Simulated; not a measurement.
**What internal relaxation does to the elastic constants of TiAl2**

Method: DFT PBEsol, scalar-relativistic, plane waves, PAW. Plane waves to 420 eV; Γ-centred k mesh 10×10×10; Fermi-Dirac smearing of 0.15 eV. No spin polarisation.

Relaxed structure:
```
Ti Al
1.0
     1.95361   -6.03121    0.00000
     1.95361    6.03121    0.00000
     0.00000    0.00000    3.96782
Ti Al
2 4
Cartesian
  1.9536 -1.8852 0.0000
  1.9536 1.8852 0.0000
  0.0000 0.0000 0.0000
  1.9536 -3.9461 1.9839
  1.9536 3.9461 1.9839
  1.9536 0.0000 1.9839
```

In a metal, frequencies and elastic constants depend on the k mesh and the smearing, soft modes and shear constants most.

Clamped-ion constants (GPa, Voigt order; atoms follow the strain homogeneously):
```
209.3  64.8  73.1   0.0   0.0   0.0
 64.8 217.3  67.1   0.0   0.0   0.0
 73.1  67.1 196.5   0.0   0.0   0.0
  0.0   0.0   0.0 102.4   0.0   0.0
  0.0   0.0   0.0   0.0 101.8   0.0
  0.0   0.0   0.0   0.0   0.0  89.7
```

What are the constants once the atoms relax in each strained cell?

Results:

C11 = 206.3, C12 = 61.6, C13 = 74.4, C22 = 213.9, C23 = 68.6, C33 = 195.2, C44 = 102.3, C55 = 101.8, C66 = 85.3 GPa; the others vanish.
The Voigt shear modulus goes from 86.6 to 85.3 GPa and the Voigt bulk modulus from 114.8 to 113.9 GPa. Relaxation subtracts ΛᵀK⁻¹Λ/V, with Λ the forces that a strain puts on the atoms and K the zone-centre force constants. At a stable cell this can only lower the diagonal constants, and it acts only for strains that share their symmetry with an optical mode; elsewhere, and where the coupling is weak, the constants hardly move.

One of the runs behind this, the PBEsol elastic-constant run (6 atoms in its input), took 3.4 min of wall time on 2 threads of virtual AMD Turin (Zen 5), with a peak memory of 0.99 GiB. Launch command: `dft run input.yaml --threads 2 --pin off --max-ram 6144MiB --backend cpu --events-out ev --progress --plain --runs-dir out`. The host was shared with other jobs. The program was a development build.
